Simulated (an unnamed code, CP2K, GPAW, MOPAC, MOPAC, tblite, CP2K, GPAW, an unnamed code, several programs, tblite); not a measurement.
**What cheap methods get right for TiSe2**

Aim: run TiSe2 through methods of unlike cost and see what each gets.

A COD entry behind a cell of this session may itself be a prediction, so a difference from it is no test against experiment.

Computed with MOPAC, tblite, CP2K, GPAW, the unnamed code (versions at each run) (no spin polarisation, static lattice; gaps from single points on the cell relaxed beforehand with r²SCAN+rVV10, unless a step's input says otherwise).

4 further runs of the same task are left out: 4 set aside as unsound or not needed.

## (1) The starting structure

Symmetry: P-3m1, No. 164, trigonal system. The conventional cell has a = 3.542 Å, b = 3.542 Å, c = 6.092 Å, α = 90.00°, β = 90.00°, γ = 120.00°. Ti (site symmetry -3m) is surrounded by 6 Se at 2.55 Å. Se (site symmetry 3m) has 3 Ti at 2.55 Å as nearest neighbours.

As a file:

```
CELL_PARAMETERS angstrom
3.54203 0.00000 0.00000
-1.77101 3.06748 0.00000
0.00000 0.00000 6.09151
ATOMIC_POSITIONS crystal
Ti 0.00000 0.00000 0.00000
Se 0.33333 0.66667 0.24987
Se 0.66667 0.33333 0.75013
```

## (2) PM6 (semi-empirical, MOPAC 23.2.5)

The gap of PM6 and PM7 is a difference of Hartree-Fock-like orbital energies, with no screening; it often comes out too large, and it hangs on the parameters.

run.mop reads:

```
PM6 1SCF GRADIENTS AUX(PRECISION=6) THREADS=1
crystal as a cluster of 3x3x2 conventional cells

Ti 0.000000 1 0.000000 1 0.000000 1
Se 0.000000 1 2.044989 1 1.522080 1
Se 1.771013 1 1.022495 1 4.569426 1
Ti 0.000000 1 0.000000 1 6.091506 1
Se 0.000000 1 2.044989 1 7.613587 1
Se 1.771013 1 1.022495 1 10.660932 1
Ti -1.771013 1 3.067484 1 0.000000 1
Se -1.771013 1 5.112473 1 1.522080 1
Se 0.000000 1 4.089978 1 4.569426 1
Ti -1.771013 1 3.067484 1 6.091506 1
Se -1.771013 1 5.112473 1 7.613587 1
Se 0.000000 1 4.089978 1 10.660932 1
Ti -3.542025 1 6.134968 1 0.000000 1
Se -3.542025 1 8.179957 1 1.522080 1
Se -1.771013 1 7.157462 1 4.569426 1
Ti -3.542025 1 6.134968 1 6.091506 1
Se -3.542025 1 8.179957 1 7.613587 1
Se -1.771013 1 7.157462 1 10.660932 1
Ti 3.542025 1 0.000000 1 0.000000 1
Se 3.542025 1 2.044989 1 1.522080 1
Se 5.313038 1 1.022495 1 4.569426 1
Ti 3.542025 1 0.000000 1 6.091506 1
Se 3.542025 1 2.044989 1 7.613587 1
Se 5.313038 1 1.022495 1 10.660932 1
Ti 1.771013 1 3.067484 1 0.000000 1
Se 1.771013 1 5.112473 1 1.522080 1
Se 3.542025 1 4.089978 1 4.569426 1
Ti 1.771013 1 3.067484 1 6.091506 1
Se 1.771013 1 5.112473 1 7.613587 1
Se 3.542025 1 4.089978 1 10.660932 1
Ti -0.000000 1 6.134968 1 0.000000 1
Se -0.000000 1 8.179957 1 1.522080 1
Se 1.771013 1 7.157462 1 4.569426 1
Ti -0.000000 1 6.134968 1 6.091506 1
Se -0.000000 1 8.179957 1 7.613587 1
Se 1.771013 1 7.157462 1 10.660932 1
Ti 7.084050 1 0.000000 1 0.000000 1
Se 7.084050 1 2.044989 1 1.522080 1
Se 8.855063 1 1.022495 1 4.569426 1
Ti 7.084050 1 0.000000 1 6.091506 1
Se 7.084050 1 2.044989 1 7.613587 1
Se 8.855063 1 1.022495 1 10.660932 1
Ti 5.313038 1 3.067484 1 0.000000 1
Se 5.313038 1 5.112473 1 1.522080 1
Se 7.084050 1 4.089978 1 4.569426 1
Ti 5.313038 1 3.067484 1 6.091506 1
Se 5.313038 1 5.112473 1 7.613587 1
Se 7.084050 1 4.089978 1 10.660932 1
Ti 3.542025 1 6.134968 1 0.000000 1
Se 3.542025 1 8.179957 1 1.522080 1
Se 5.313038 1 7.157462 1 4.569426 1
Ti 3.542025 1 6.134968 1 6.091506 1
Se 3.542025 1 8.179957 1 7.613587 1
Se 5.313038 1 7.157462 1 10.660932 1
Tv 10.626076 1 0.000000 1 0.000000 1
Tv -5.313038 1 9.202451 1 0.000000 1
Tv 0.000000 1 0.000000 1 12.183013 1
```

Run with:

```sh
> mopac run.mop
```

Log, shortened:

```text
[...]
           Empirical Formula: Ti18 Se36  =    54 atoms
[...]
     SCF FIELD WAS ACHIEVED
[...]
                                                       MOPAC v23.2.5 Linux
          FINAL HEAT OF FORMATION =       3520.65776 KCAL/MOL =   14730.43206 KJ/MOL
          H.o.F. per unit cell    =        195.59210 KCAL, for 18 unit cells, unit cell = Ti1 Se2
          GRADIENT NORM           =       3771.32855          =       513.21281 PER ATOM
          IONIZATION POTENTIAL    =         11.234238 EV
          HOMO LUMO ENERGIES (EV) =        -11.234 -8.697
          NO. OF FILLED LEVELS    =        144
          MOLECULAR WEIGHT        =       3704.7600         POINT GROUP:  C1
          VOLUME OF UNIT CELL     =       1191.327 CUBIC ANGSTROMS
          DENSITY                 =          5.164 GRAMS/CC
                              A   =         10.626 ANGSTROMS
                              B   =         10.626 ANGSTROMS
                              C   =         12.183 ANGSTROMS
[...]
                             CARTESIAN COORDINATES
   1   Ti        0.000000000     0.000000000     0.000000000
   2   Se        0.000000000     2.044989000     1.522080000
   3   Se        1.771013000     1.022495000     4.569426000
   4   Ti        0.000000000     0.000000000     6.091506000
   5   Se        0.000000000     2.044989000     7.613587000
   6   Se        1.771013000     1.022495000    10.660932000
   7   Ti       -1.771013000     3.067484000     0.000000000
   8   Se       -1.771013000     5.112473000     1.522080000
   9   Se        0.000000000     4.089978000     4.569426000
  10   Ti       -1.771013000     3.067484000     6.091506000
  11   Se       -1.771013000     5.112473000     7.613587000
  12   Se        0.000000000     4.089978000    10.660932000
  13   Ti       -3.542025000     6.134968000     0.000000000
[...]
              NET ATOMIC CHARGES AND DIPOLE CONTRIBUTIONS
  ATOM NO.   TYPE          CHARGE      No. of ELECS.   s-Pop       p-Pop       d-Pop
    1         Ti          -0.258601        4.2586     1.99267     0.90683     1.35910
    2         Se          -0.032344        6.0323     1.99780     4.03454
    3         Se          -0.039693        6.0397     1.99780     4.04189
    4         Ti           0.190518        3.8095     0.00784     0.96513     2.83652
    5         Se          -0.040084        6.0401     1.99780     4.04228
    6         Se          -0.032976        6.0330     1.99781     4.03517
    7         Ti           0.193646        3.8064     0.00764     0.96814     2.83057
    8         Se          -0.034116        6.0341     1.99781     4.03631
    9         Se          -0.002771        6.0028     1.99779     4.00498
   10         Ti           0.199048        3.8010     0.00766     0.96785     2.82545
   11         Se          -0.041811        6.0418     1.99780     4.04401
   12         Se           0.011717        5.9883     1.99779     3.99049
[...]
 * JOB ENDED NORMALLY *
[...]
```

Wall time 84 s (1 thread of Arm Neoverse V2, shared host); peak memory 0.042 GiB.

Gap 2.54 eV. The 54 atoms of the cluster fold only a few k-points onto the zone centre, so gap and energy may not be converged in the cluster's size. The state is unphysical (a heat of formation of +65 kcal/mol an atom), so these numbers say nothing of the crystal.

## (3) PM7 (semi-empirical, MOPAC 23.2.5)

run.mop reads:

```
PM7 1SCF GRADIENTS AUX(PRECISION=6) THREADS=1
crystal as a cluster of 3x3x2 conventional cells

Ti 0.000000 1 0.000000 1 0.000000 1
Se 0.000000 1 2.044989 1 1.522080 1
Se 1.771013 1 1.022495 1 4.569426 1
Ti 0.000000 1 0.000000 1 6.091506 1
Se 0.000000 1 2.044989 1 7.613587 1
Se 1.771013 1 1.022495 1 10.660932 1
Ti -1.771013 1 3.067484 1 0.000000 1
Se -1.771013 1 5.112473 1 1.522080 1
Se 0.000000 1 4.089978 1 4.569426 1
Ti -1.771013 1 3.067484 1 6.091506 1
Se -1.771013 1 5.112473 1 7.613587 1
Se 0.000000 1 4.089978 1 10.660932 1
Ti -3.542025 1 6.134968 1 0.000000 1
Se -3.542025 1 8.179957 1 1.522080 1
Se -1.771013 1 7.157462 1 4.569426 1
Ti -3.542025 1 6.134968 1 6.091506 1
Se -3.542025 1 8.179957 1 7.613587 1
Se -1.771013 1 7.157462 1 10.660932 1
Ti 3.542025 1 0.000000 1 0.000000 1
Se 3.542025 1 2.044989 1 1.522080 1
Se 5.313038 1 1.022495 1 4.569426 1
Ti 3.542025 1 0.000000 1 6.091506 1
Se 3.542025 1 2.044989 1 7.613587 1
Se 5.313038 1 1.022495 1 10.660932 1
Ti 1.771013 1 3.067484 1 0.000000 1
Se 1.771013 1 5.112473 1 1.522080 1
Se 3.542025 1 4.089978 1 4.569426 1
Ti 1.771013 1 3.067484 1 6.091506 1
Se 1.771013 1 5.112473 1 7.613587 1
Se 3.542025 1 4.089978 1 10.660932 1
Ti -0.000000 1 6.134968 1 0.000000 1
Se -0.000000 1 8.179957 1 1.522080 1
Se 1.771013 1 7.157462 1 4.569426 1
Ti -0.000000 1 6.134968 1 6.091506 1
Se -0.000000 1 8.179957 1 7.613587 1
Se 1.771013 1 7.157462 1 10.660932 1
Ti 7.084050 1 0.000000 1 0.000000 1
Se 7.084050 1 2.044989 1 1.522080 1
Se 8.855063 1 1.022495 1 4.569426 1
Ti 7.084050 1 0.000000 1 6.091506 1
Se 7.084050 1 2.044989 1 7.613587 1
Se 8.855063 1 1.022495 1 10.660932 1
Ti 5.313038 1 3.067484 1 0.000000 1
Se 5.313038 1 5.112473 1 1.522080 1
Se 7.084050 1 4.089978 1 4.569426 1
Ti 5.313038 1 3.067484 1 6.091506 1
Se 5.313038 1 5.112473 1 7.613587 1
Se 7.084050 1 4.089978 1 10.660932 1
Ti 3.542025 1 6.134968 1 0.000000 1
Se 3.542025 1 8.179957 1 1.522080 1
Se 5.313038 1 7.157462 1 4.569426 1
Ti 3.542025 1 6.134968 1 6.091506 1
Se 3.542025 1 8.179957 1 7.613587 1
Se 5.313038 1 7.157462 1 10.660932 1
Tv 10.626076 1 0.000000 1 0.000000 1
Tv -5.313038 1 9.202451 1 0.000000 1
Tv 0.000000 1 0.000000 1 12.183013 1
```

Run with:

```sh
> mopac run.mop
```

Log, shortened:

```text
[...]
           Empirical Formula: Ti18 Se36  =    54 atoms
[...]
     SCF FIELD WAS ACHIEVED
[...]
                                                       MOPAC v23.2.5 Linux
          FINAL HEAT OF FORMATION =      34230.06325 KCAL/MOL =  143218.58466 KJ/MOL
          Calculated Heat of Formation is very large, re-run using keyword 'CHECK'
          H.o.F. per unit cell    =       1901.67018 KCAL, for 18 unit cells, unit cell = Ti1 Se2
          GRADIENT NORM           =      20637.55654          =       2808.41572 PER ATOM
          IONIZATION POTENTIAL    =          6.496157 EV
          HOMO LUMO ENERGIES (EV) =         -6.496 -3.023
          NO. OF FILLED LEVELS    =        144
          MOLECULAR WEIGHT        =       3704.7600         POINT GROUP:  C1
          VOLUME OF UNIT CELL     =       1191.327 CUBIC ANGSTROMS
          DENSITY                 =          5.164 GRAMS/CC
[...]
              NET ATOMIC CHARGES AND DIPOLE CONTRIBUTIONS
  ATOM NO.   TYPE          CHARGE      No. of ELECS.   s-Pop       p-Pop       d-Pop
    1         Ti          -0.464605        4.4646     0.68414     0.24342     3.53705
    2         Se           0.231530        5.7685     1.90356     3.86491
    3         Se           0.232145        5.7679     1.90357     3.86428
    4         Ti          -0.464761        4.4648     0.68413     0.24339     3.53724
    5         Se           0.234139        5.7659     1.90354     3.86232
    6         Se           0.232530        5.7675     1.90355     3.86392
    7         Ti          -0.464978        4.4650     0.68409     0.24339     3.53750
    8         Se           0.233487        5.7665     1.90355     3.86297
    9         Se           0.232468        5.7675     1.90357     3.86397
   10         Ti          -0.465325        4.4653     0.68408     0.24334     3.53790
   11         Se           0.232220        5.7678     1.90355     3.86423
   12         Se           0.232276        5.7677     1.90355     3.86418
[...]
 * JOB ENDED NORMALLY *
[...]
```

It took 21 s on 1 thread of Arm Neoverse V2, shared host; peak memory 0.033 GiB.

Gap 3.47 eV. The 54 atoms of the cluster fold only a few k-points onto the zone centre, so gap and energy may not be converged in the cluster's size. The state is unphysical (a heat of formation of +634 kcal/mol an atom), so these numbers say nothing of the crystal.

## (4) GFN1-xTB (tight binding, tblite 0.8.0)

run.py reads:

```python
import json
from ase import Atoms
from ase.build import make_supercell
from ase.units import Bohr, GPa, Hartree
from tblite.interface import Calculator

atoms = Atoms(['Ti', 'Se', 'Se'],
              cell=[[3.542025, -0.0, 0.0], [-1.771013, 3.067484, -0.0], [0.0, 0.0, 6.091506]],
              scaled_positions=[[0.0, -0.0, 0.0], [0.333333, 0.666667, 0.249869], [0.666667, 0.333333, 0.750131]],
              pbc=True)
cluster = make_supercell(atoms, [[3, 0, 0], [0, 3, 0], [0, 0, 2]])
calc = Calculator('GFN1-xTB', cluster.numbers, cluster.positions / Bohr, lattice=cluster.cell[:] / Bohr, periodic=cluster.pbc)
calc.set('temperature', 0.02 / Hartree)
calc.set('max-iter', 150)
res = calc.singlepoint()
levels = res.get('orbital-energies') * Hartree
nv = round(res.get('orbital-occupations').sum() / 2)
cells = len(cluster) // len(atoms)
out = {'energy_per_cell': res.get('energy') * Hartree / cells, 'homo': levels[nv - 1], 'lumo': levels[nv],
       'stress': (-res.get('virial') * Hartree / cluster.get_volume() / GPa).tolist(), 'charges': res.get('charges')[:len(atoms)].tolist(), 'electrons': 2 * nv / cells}
json.dump(out, open('results.json', 'w'))
for key, value in out.items():
    print(key, value)
```

Run with:

```sh
> python run.py
```

Log:

```text
------------------------------------------------------------
  cycle        total energy    energy error   density error
------------------------------------------------------------
      1     -132.3905987344  -1.3209565E+02   7.5635320E-01
      2     -117.2958177060   1.5094781E+01   2.8707453E+00
      3     -142.0237606405  -2.4727943E+01   5.4091902E-01
      4     -142.1415503299  -1.1778969E-01   5.2249787E-01
      5     -145.5686651303  -3.4271148E+00   3.1633027E-01
      6     -146.0030119728  -4.3434684E-01   2.2905039E-01
      7     -146.0570814404  -5.4069468E-02   9.7975263E-02
      8     -146.0526649429   4.4164974E-03   9.5716755E-02
      9     -146.2296399743  -1.7697503E-01   8.8009498E-02
     10     -146.4765342761  -2.4689430E-01   5.5118940E-02
     11     -146.4878411627  -1.1306887E-02   4.5704220E-02
     12     -146.4974935909  -9.6524282E-03   4.0313732E-02
     13     -146.5055191740  -8.0255831E-03   3.3430589E-02
     14     -146.5021491762   3.3699978E-03   2.8565356E-02
     15     -146.4908071238   1.1342052E-02   2.9065210E-02
     16     -146.4648724326   2.5934691E-02   3.4612337E-02
     17     -146.4553531505   9.5192822E-03   3.6946985E-02
     18     -146.4574249291  -2.0717786E-03   3.6359087E-02
     19     -146.4837668577  -2.6341929E-02   2.8290642E-02
     20     -146.4332927033   5.0474154E-02   4.7536458E-02
     21     -146.4306876785   2.6050249E-03   4.6680422E-02
     22     -146.4530167601  -2.2329082E-02   3.9997232E-02
     23     -146.4785168099  -2.5500050E-02   3.1236118E-02
     24     -146.4988869581  -2.0370148E-02   2.1677396E-02
     25     -146.5069826851  -8.0957269E-03   1.6283984E-02
     26     -146.5147627377  -7.7800526E-03   8.0605333E-03
     27     -146.5162153294  -1.4525917E-03   5.3288434E-03
     28     -146.5170771611  -8.6183176E-04   2.1773622E-03
     29     -146.5171288983  -5.1737148E-05   1.5623600E-03
     30     -146.5170638941   6.5004175E-05   1.8791874E-03
     31     -146.5170336056   3.0288537E-05   1.9926415E-03
     32     -146.5171140773  -8.0471773E-05   1.3350389E-03
     33     -146.5171436766  -2.9599259E-05   9.9297387E-04
     34     -146.5171647261  -2.1049495E-05   5.8882919E-04
     35     -146.5171688078  -4.0816670E-06   4.6807589E-04
     36     -146.5171735512  -4.7433864E-06   2.8819731E-04
     37     -146.5171747294  -1.1782366E-06   2.3423230E-04
     38     -146.5171761003  -1.3708860E-06   1.4234275E-04
     39     -146.5171764819  -3.8159908E-07   9.8299643E-05
     40     -146.5171761641   3.1779953E-07   1.1956338E-04
     41     -146.5171764045  -2.4046102E-07   8.4585813E-05
     42     -146.5171765861  -1.8159767E-07   4.3272247E-05
     43     -146.5171766509  -6.4716176E-08   9.8874007E-06
------------------------------------------------------------

energy_per_cell -221.49641405815038
homo -8.451455588818883
lumo -8.45058584826358
stress [[0.0950590915460578, -4.343179299775728e-05, 4.8554990487060734e-05], [-4.3431792997453054e-05, 0.09500974953696967, -3.60911238574089e-05], [4.855499048685217e-05, -3.609112385782442e-05, -7.097084172809461]]
charges [0.18011274946006328, -0.09004334758486221, -0.09004639079485074]
electrons 16.0
```

No gap; pressure -2.3 GPa. The 54 atoms of the cluster fold only a few k-points onto the zone centre, so gap and energy may not be converged in the cluster's size.

Further single points at scaled volumes (the reference cell, shape and fractional coordinates held; logs not shown):

```
volume (Å³/atom)  energy (meV/atom, from the lowest)
           19.41                                29.3
           20.74                                 0.0
           22.06                                 5.2
           23.39                                35.7
           24.71                                85.4
```

A third-order Birch-Murnaghan fit gives V₀ = 21.16 Å³ an atom and B₀ = 60 GPa, with shape and fractional coordinates held. In a layered crystal such scaling stretches the stiff bonds within the layers too, so it hides the weak binding between them.

## (5) GFN2-xTB (tight binding, tblite 0.8.0)

run.py reads:

```python
import json
from ase import Atoms
from ase.build import make_supercell
from ase.units import Bohr, GPa, Hartree
from tblite.interface import Calculator

atoms = Atoms(['Ti', 'Se', 'Se'],
              cell=[[3.542025, -0.0, 0.0], [-1.771013, 3.067484, -0.0], [0.0, 0.0, 6.091506]],
              scaled_positions=[[0.0, -0.0, 0.0], [0.333333, 0.666667, 0.249869], [0.666667, 0.333333, 0.750131]],
              pbc=True)
cluster = make_supercell(atoms, [[3, 0, 0], [0, 3, 0], [0, 0, 2]])
calc = Calculator('GFN2-xTB', cluster.numbers, cluster.positions / Bohr, lattice=cluster.cell[:] / Bohr, periodic=cluster.pbc)
calc.set('temperature', 0.02 / Hartree)
calc.set('max-iter', 150)
res = calc.singlepoint()
levels = res.get('orbital-energies') * Hartree
nv = round(res.get('orbital-occupations').sum() / 2)
cells = len(cluster) // len(atoms)
out = {'energy_per_cell': res.get('energy') * Hartree / cells, 'homo': levels[nv - 1], 'lumo': levels[nv],
       'stress': (-res.get('virial') * Hartree / cluster.get_volume() / GPa).tolist(), 'charges': res.get('charges')[:len(atoms)].tolist(), 'electrons': 2 * nv / cells}
json.dump(out, open('results.json', 'w'))
for key, value in out.items():
    print(key, value)
```

Run with:

```sh
> python run.py
```

Log:

```text
------------------------------------------------------------
  cycle        total energy    energy error   density error
------------------------------------------------------------
      1     -142.0572351974  -1.4253755E+02   6.7736231E-01
      2     -141.3666456127   6.9058958E-01   4.7189489E-01
      3     -144.0560856094  -2.6894400E+00   3.4101554E-01
      4     -145.2917242647  -1.2356387E+00   1.4545817E-01
      5     -145.5510201865  -2.5929592E-01   4.6622488E-02
      6     -144.9843186479   5.6670154E-01   6.4064844E-02
      7     -145.5790135663  -5.9469492E-01   1.0012137E-02
      8     -145.5749977212   4.0158451E-03   1.2756217E-02
      9     -145.5785382459  -3.5405247E-03   7.0457589E-03
     10     -145.5774156965   1.1225494E-03   8.6979711E-03
     11     -145.5802931475  -2.8774510E-03   6.6922483E-03
     12     -145.5819429359  -1.6497884E-03   5.0588603E-03
     13     -145.5840336455  -2.0907096E-03   3.5850566E-03
     14     -145.5841586926  -1.2504709E-04   3.3967983E-03
     15     -145.5843464009  -1.8770825E-04   3.1552859E-03
     16     -145.5844979498  -1.5154892E-04   2.8324672E-03
     17     -145.5848820960  -3.8414623E-04   1.1245118E-03
     18     -145.5849129459  -3.0849892E-05   7.6608877E-04
     19     -145.5849250584  -1.2112522E-05   3.1041485E-04
     20     -145.5849239665   1.0919025E-06   3.2178030E-04
     21     -145.5849322989  -8.3323496E-06   2.2591576E-04
     22     -145.5849333048  -1.0058745E-06   1.6825013E-04
     23     -145.5849348433  -1.5385230E-06   3.6148138E-05
     24     -145.5849348636  -2.0290742E-08   2.1352897E-05
     25     -145.5849348592   4.3975490E-09   1.6747792E-05
------------------------------------------------------------

energy_per_cell -220.0871034325298
homo -10.087606363490622
lumo -9.997989698210969
stress [[8.958500093581844, -4.794482821477173e-05, 3.590723902843017e-05], [-4.794482821526165e-05, 8.958438485059563, -3.7369450522842225e-05], [3.5907239028173374e-05, -3.736945052276413e-05, -2.94291112009871]]
charges [0.5566990272364812, -0.2783505447223111, -0.27838141642485814]
electrons 16.0
```

Gap 0.09 eV; pressure 5.0 GPa. The 54 atoms of the cluster fold only a few k-points onto the zone centre, so gap and energy may not be converged in the cluster's size.

Further single points at scaled volumes (the reference cell, shape and fractional coordinates held; logs not shown):

```
volume (Å³/atom)  energy (meV/atom, from the lowest)
           19.41                               196.6
           20.74                                98.5
           22.06                                41.3
           23.39                                11.6
           24.71                                 0.0
```

The lowest point lies at the end of the range, so no fit is made.

[end of part 1 of 2]
